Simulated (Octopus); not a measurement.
## SnS2 (Berndtite-2T) under changes of volume

One of the cells (22.432 Å³/atom); the others are scaled copies at fixed shape and fractional positions:

```xyz
3
Lattice="3.6390 0.0000 0.0000 -1.8195 3.1515 0.0000 0.0000 0.0000 5.8680" Properties=species:S:1:pos:R:3 pbc="T T T"
Sn    0.0000    0.0000    0.0000
S     1.8195    1.0505    4.4010
S     0.0000    2.1010    1.4670
```

| Quantity | Value |
| --- | --- |
| Program | Octopus 16.4 |
| Functional | PBE |
| Potentials or basis | pseudodojo_pbe (PseudoDojo 0.5, PBE) |
| Grid spacing | 0.130 × 0.130 × 0.133 Å |
| k mesh | 8 × 8 × 5 |
| Occupations | fermi-dirac, width 0.05 eV |
| Spin | no spin polarisation |

```csv
volume (Å³/atom),energy over the lowest point (meV/atom),gap on the mesh (eV),largest force (eV/Å)
21.086,75.06,1.58,0.974
21.535,49.52,1.53,0.726
21.983,28.97,1.49,0.497
22.432,15.16,1.44,0.287
22.880,?,?,?
23.329,0.86,1.36,0.085
23.778,0.00,1.32,0.248
```

Question: What does the run at 22.880 Å³/atom give?

Answer: Energy over the lowest point 6.02 meV/atom; gap on the mesh 1.40 eV; largest force 0.093 eV/Å.

Worked out: A Birch-Murnaghan fit of order 3 (a polynomial in V^(-2/3)) to the other rows has its minimum at 23.64 Å³/atom with B0 = V·E''(V) = 71 GPa and B' = 4.3 at fixed shape and positions, which overstates the stiffness. It gives 5.68 meV/atom at 22.880 Å³/atom, against the run's 6.02. A straight line through the other rows of the gap, of slope -2.16 eV per unit of ln V, gives 1.40 eV, against the run's 1.40.

Energies are extrapolated to zero smearing.

Caveats: spin-orbit coupling is left out, which moves the levels of the heavy elements; an odd mesh through Γ misses points on the zone boundary, where band edges often lie; this functional lacks dispersion, which binds the layers, so the pressure and a relaxed spacing across them are unreliable.

Timing: 7 timed runs behind this (PBE equation of state; inputs of 3 atoms) took 6.3 to 6.8 min of wall time each (median 6.4 min), on one thread of Arm Neoverse V2. Launch command: `OMP_NUM_THREADS=1 octopus > out.log`. The hosts were shared, so the times are rough.
